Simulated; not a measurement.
# AlP: trial inputs, part 2 of 2

Aim: change settings of a sound input for AlP at random, sound and unsound, see how each run ends, and step back from each failure until it runs.

DFT PBE, scalar-relativistic, plane waves, PAW for the reference; the trials change it, as their inputs show.

These settings were drawn at random to show what each does; none of the numbers is a converged property of the crystal.

The input of step 2, to which the differences refer:

```yaml
crystal:
  lattice:
    - [0.0, 2.736483713, 2.736483713]
    - [2.736483713, 0.0, 2.736483713]
    - [2.736483713, 2.736483713, 0.0]
  atoms:
    - { symbol: Al, position: [0.0, 0.0, 0.0] }
    - { symbol: P, position: [0.75, 0.75, 0.75] }
basis:
  ecutwfc: 420
kpoints:
  mp_grid: { grid: [4, 4, 4] }
hamiltonian:
  xc: pbe
scf:
  occupations: { method: gaussian, width: 0.1 }
output:
  forces: true
  stress: true
  eigenvalues: true
```

## 6. Trial 4

input.yaml, as its differences from that of step 2:

```diff
@@ -11,3 +11,3 @@
 kpoints:
-  mp_grid: { grid: [4, 4, 4] }
+  mp_grid: { kspacing: 0.99 }
 hamiltonian:
@@ -16,2 +16,5 @@
   occupations: { method: gaussian, width: 0.1 }
+  n_extra_bands: 12
+  mixing: { algorithm: anderson, preconditioner: kerker }
+  max_iter: 86
 output:
```

Command:

```
$ dft run input.yaml --threads 1 --pin off --max-ram 1331MiB --backend cpu --events-out ev --progress --plain --runs-dir out
```

The program printed (excerpt; [...] marks lines left out):

```text
Warning: RAYON_NUM_THREADS=1 ignored (pool sized by the plan → 1); use --threads N
scf.n_extra_bands = 12 over 4 filled bands (N_el = 8.0): the run solves 16 bands
[...]
Pseudopotentials: kind: paw
Pseudopotential: Al, paw, valence charge 3, recommended cutoff 420 eV (normal), Al.paw
Pseudopotential: P, paw, valence charge 5, recommended cutoff 420 eV (normal), P.paw
Functional definition: PBE
[...]
Crystal: 2 atoms, lattice volume = 40.983 Å³
Basis set: ecut = 420 eV, 821 PW (Γ), exchange–correlation on 54×54×54 points (8 copies of the dense FFT grid, shifted against one another)
Bands: 16, of which v1, the nominal top of the filled ones, is band 4 counted from 1 (3 counted from 0)
Symmetry: 24 space group operations
Space group: F-43m (ITA 216), of the structure as read, at distance tolerance 3.4e-5 Å
k-points: 4 of 27 (time reversal used)
[...]
SCF converged after 7 iterations
Stability not checked: this state was not tested for a lower state beside it, because the mixer in use, unlike msr1, does not test its closes by its own steps (another_mixer; see scf.mixing.algorithm and scf.lower_state_search)
Free energy (F): -1294.065744 eV
[...]
E sigma→0 (E₀):  -1294.065744 eV
Fermi energy:    6.166335 eV
[...]
--- Forces (eV/Å), atoms counted from 1 ---
  atom   1  Al    -0.00000000     0.00000000     0.00000000
  atom   2  P      0.00000000    -0.00000000     0.00000000
[...]
--- Stress (GPa, compression-positive) ---
        3.016272      -0.000000      -0.000000
        0.000000       3.016272       0.000000
       -0.000000       0.000000       3.016272
  P = ⅓ Tr σ = 3.0163 GPa (30.163 kbar)
--- Band table (eV) ---
  k-point 0: bands = ["-6.3852", "5.0881", "5.0881", "5.0881", "8.3192", "9.5696", "9.5696", "9.5696", "13.8102", "13.8102", "15.2890", "17.2445", "17.2445", "17.2445", "21.2535", "28.6633"]
[...]
```

Wall time 3.4 s (1 thread of an x86-64 CPU, shared host); peak memory 0.27 GiB.

The run converges in 7 SCF iterations on 4 irreducible k-points: energy 139 meV per atom above the reference, pressure 3.02 GPa, gap between the k-points 2.16 eV.

## 7. Trial 5

input.yaml, as its differences from that of step 2:

```diff
@@ -8,10 +8,13 @@
     - { symbol: P, position: [0.75, 0.75, 0.75] }
-basis:
-  ecutwfc: 420
+  symmetry: { detect: false }
+total_charge: 0.25
+basis: {}
 kpoints:
-  mp_grid: { grid: [4, 4, 4] }
+  mp_grid: { kspacing: 0.86 }
 hamiltonian:
   xc: pbe
+  pseudopotentials: { kind: nc }
 scf:
   occupations: { method: gaussian, width: 0.1 }
+  convergence: { dr2_threshold: "1e-8 eV" }
 output:
```

Command:

```
$ dft run input.yaml --threads 1 --pin off --max-ram 1331MiB --backend cpu --events-out ev --progress --plain --runs-dir out
```

The program printed (excerpt; [...] marks lines left out):

```text
Warning: output.stress: scf.convergence.dr2_threshold = 1e-8 eV is looser than the 2e-10 eV advised for a printed stress (1e-10 eV for each atom of the cell: 2). What an SCF threshold leaves in a stress goes as its square root, and in the free energy as the threshold itself, and one [...]
Warning: RAYON_NUM_THREADS=1 ignored (pool sized by the plan → 1); use --threads N
[...]
Pseudopotentials: kind: nc
Pseudopotential: Al, nc, valence charge 3, recommended cutoff 544.227725 eV (normal), Al.nc.paw
Pseudopotential: P, nc, valence charge 5, recommended cutoff 598.650497 eV (normal), P.nc.paw
Functional definition: PBE
[...]
Crystal: 2 atoms, lattice volume = 40.983 Å³
Basis set: ecut = 598.650497 eV, 1363 PW (Γ), exchange–correlation on 64×64×64 points (8 copies of the dense FFT grid, shifted against one another)
Bands: 8, of which v1, the nominal top of the filled ones, is band 4 counted from 1 (3 counted from 0)
Symmetry: 1 space group operations
k-points: 14 of 27 (time reversal used)
[...]
SCF iter   1: F=—  HF=-358.222736 eV  |F-HF|=—  |Δ(HF+E_count)|=         —  Δρ=4.83e-2  dr2=1.36e0  ethr=3.10e-3  ⟨swp⟩=6.6  Hψ=1117  notcnv=0
[...]
SCF iter   7: F=-357.849053 eV  HF=-357.849053 eV  |F-HF|=4.77e-10  |Δ(HF+E_count)|=   5.24e-8  Δρ=2.71e-6  dr2=2.94e-9  ethr=1.29e-10  ⟨swp⟩=6.6  Hψ=631  notcnv=0
[...]
SCF converged after 7 iterations
Free energy (F): -357.849053 eV
[...]
E sigma→0 (E₀):  -357.846733 eV
Entropy (-TS):   -0.004640 eV (-2.320 meV/atom)
Fermi energy:    4.519842 eV
[...]
--- Forces (eV/Å), atoms counted from 1 ---
  atom   1  Al     0.00000221    -0.00001903    -0.00001310
  atom   2  P     -0.00000210     0.00003480     0.00002577
[...]
--- Stress (GPa, compression-positive) ---
        5.402633      -0.000103      -0.000143
       -0.000103       5.402633       0.000011
       -0.000143       0.000011       5.402633
  P = ⅓ Tr σ = 5.4026 GPa (54.026 kbar)
--- Band table (eV; the first three rows and the last of 14) ---
  k-point 0: bands = ["-6.4542", "4.9814", "4.9814", "4.9814", "8.2892", "9.6048", "9.6048", "9.6048"]
[...]
```

Wall time 4.9 s (1 thread of an x86-64 CPU, shared host); peak memory 0.26 GiB.

The run converges in 7 SCF iterations on 14 irreducible k-points: pressure 5.40 GPa (with the neutralising background of the charged cell), no gap on the mesh. It warns that the typed SCF threshold is loose for the stress.

## 8. Trial 6

input.yaml, as its differences from that of step 2:

```diff
@@ -8,2 +8,3 @@
     - { symbol: P, position: [0.75, 0.75, 0.75] }
+  symmetry: { time_reversal: false }
 basis:
@@ -15,3 +16,3 @@
 scf:
-  occupations: { method: gaussian, width: 0.1 }
+  occupations: { method: tetrahedron }
 output:
```

Command:

```
$ dft run input.yaml --threads 1 --pin off --max-ram 1331MiB --backend cpu --events-out ev --progress --plain --runs-dir out
```

The program printed:

```text
Error: inconsistent input (crystal.symmetry.time_reversal, crystal.symmetry.detect): time_reversal: false is refused where crystal.symmetry.detect is not typed false — with detection left on, false cannot take time reversal from the run: detection, or the section that takes its place, decides whether it is kept; type detect: false (a key that needs symmetry detection or time reversal refuses this as the deck is read) to solve every point of the mesh, or of kpoints.list, by itself, or drop time_reversal
```

Run time: 0.03 s. Hardware: 1 thread, shared host; peak memory 0.05 GiB.

The program refuses the input.

## 9. Trial 6, with the symmetry keys set back

input.yaml, as its differences from that of step 8:

```diff
@@ -8,3 +8,2 @@
     - { symbol: P, position: [0.75, 0.75, 0.75] }
-  symmetry: { time_reversal: false }
 basis:
```

Command:

```
$ dft run input.yaml --threads 1 --pin off --max-ram 1331MiB --backend cpu --events-out ev --progress --plain --runs-dir out
```

The program printed (excerpt; [...] marks lines left out):

```text
Warning: output.forces, output.stress, relax.cell or npt_langevin: where a Kohn–Sham band that disperses or a degenerate level is filled in part under the method tetrahedron, the forces or the stress that this run publishes need not agree with its energy (scf.occupations.method in the [...]
Warning: RAYON_NUM_THREADS=1 ignored (pool sized by the plan → 1); use --threads N
[...]
Pseudopotentials: kind: paw
Pseudopotential: Al, paw, valence charge 3, recommended cutoff 420 eV (normal), Al.paw
Pseudopotential: P, paw, valence charge 5, recommended cutoff 420 eV (normal), P.paw
Functional definition: PBE
[...]
Crystal: 2 atoms, lattice volume = 40.983 Å³
Basis set: ecut = 420 eV, 821 PW (Γ), exchange–correlation on 54×54×54 points (8 copies of the dense FFT grid, shifted against one another)
Bands: 8, of which v1, the nominal top of the filled ones, is band 4 counted from 1 (3 counted from 0)
Symmetry: 24 space group operations
Space group: F-43m (ITA 216), of the structure as read, at distance tolerance 3.4e-5 Å
k-points: 8 of 64 (time reversal used)
[...]
SCF iter   1: F=—  HF=-1294.344621 eV  |F-HF|=—  |Δ(HF+E_count)|=         —  Δρ=6.96e-4  dr2=2.10e-4  ethr=1.77e-3  ⟨swp⟩=6.0  Hψ=623  notcnv=0
[...]
SCF iter   5: F=-1294.344709 eV  HF=-1294.344709 eV  |F-HF|=5.69e-10  |Δ(HF+E_count)|=   1.86e-9  Δρ=3.83e-6  dr2=5.01e-9  ethr=1.25e-9  ⟨swp⟩=5.0  Hψ=212  notcnv=0
[...]
SCF converged after 5 iterations
Stability not checked: this state was not tested for a lower state beside it, because cold or Methfessel-Paxton smearing, or corrected tetrahedra, fill the levels in a way that the test cannot read (fill_not_monotonic; see scf.lower_state_search)
Free energy (F): -1294.344709 eV
[...]
E sigma→0 (E₀):  -1294.344709 eV
Fermi energy:    5.014854 eV
[...]
--- Forces (eV/Å), atoms counted from 1 ---
  atom   1  Al    -0.00000000     0.00000000    -0.00000000
  atom   2  P      0.00000000    -0.00000000    -0.00000000
[...]
--- Stress (GPa, compression-positive) ---
        2.029037      -0.000000      -0.000000
        0.000000       2.029037       0.000000
       -0.000000       0.000000       2.029037
  P = ⅓ Tr σ = 2.0290 GPa (20.290 kbar)
--- Band table (eV; the first three rows and the last of 8) ---
  k-point 0: bands = ["-6.4492", "5.0149", "5.0149", "5.0149", "8.2557", "9.5434", "9.5434", "9.5434"]
[...]
```

Run time: 2.6 s. Hardware: 1 thread of an x86-64 CPU, shared host; peak memory 0.28 GiB.

The run converges in 5 SCF iterations on 8 irreducible k-points: the reference's energy to 0.01 meV per atom, pressure 2.03 GPa, gap between the k-points 1.57 eV. It warns that forces and stress under tetrahedra may miss the energy's slope.

## 10. Trial 7

input.yaml, as its differences from that of step 2:

```diff
@@ -8,2 +8,3 @@
     - { symbol: P, position: [0.75, 0.75, 0.75] }
+  symmetry: { tolerance: 0.001 }
 basis:
@@ -13,5 +14,6 @@
 hamiltonian:
-  xc: pbe
+  xc: pw92
 scf:
   occupations: { method: gaussian, width: 0.1 }
+  max_iter: 100
 output:
```

Command:

```
$ dft run input.yaml --threads 1 --pin off --max-ram 1331MiB --backend cpu --events-out ev --progress --plain --runs-dir out
```

The program printed (excerpt; [...] marks lines left out):

```text
[...]
SCF converged after 6 iterations
Free energy (F): -1239.934270 eV
[...]
E sigma→0 (E₀):  -1239.934270 eV
Fermi energy:    5.550770 eV
[...]
--- Forces (eV/Å), atoms counted from 1 ---
  atom   1  Al    -0.00000000     0.00000000     0.00000000
  atom   2  P      0.00000000    -0.00000000     0.00000000
[...]
--- Stress (GPa, compression-positive) ---
       -1.465521      -0.000000      -0.000000
       -0.000000      -1.465521       0.000000
       -0.000000       0.000000      -1.465521
  P = ⅓ Tr σ = -1.4655 GPa (-14.655 kbar)
--- Band table (eV; the first three rows and the last of 8) ---
  k-point 0: bands = ["-6.6373", "4.8381", "4.8381", "4.8381", "7.8695", "9.2744", "9.2744", "9.2744"]
[...]
```

It took 2.2 s on 1 thread of an x86-64 CPU, shared host; peak memory 0.27 GiB.

The run converges in 6 SCF iterations on 8 irreducible k-points: pressure -1.47 GPa, gap between the k-points 1.43 eV.

## 11. Summary of the trials

This closing draws on all 2 parts.

```
trial                                                                   keys drawn  first outcome           set back  last run, energy against the reference (per atom)  its CPU time
    1                                                                     the task      converged               none                                           0.00 meV         1.6 s
    2                    the structure, the wavefunction cutoff, the spin settings      converged               none                                            159 meV         2.1 s
    3                                                      the wavefunction cutoff      converged               none                                            710 meV        0.96 s
    4                                     the band count, the k-points, the mixing      converged               none                                            139 meV         1.3 s
    5  the charge, the SCF limits, the k-points, the potentials, the symmetry keys      converged               none                                                n/a         2.5 s
    6                                           the occupations, the symmetry keys        refused  the symmetry keys                                           0.00 meV         1.2 s
    7                            the SCF limits, the symmetry keys, the functional      converged               none                                                n/a         1.2 s
```

Of the 7 drawn inputs in this table 6 converged at once. Energies (at zero smearing) are compared only where functional, U, dispersion, potentials, charge, fields and number of atoms are the reference's. Settings here are deliberately varied, not converged.
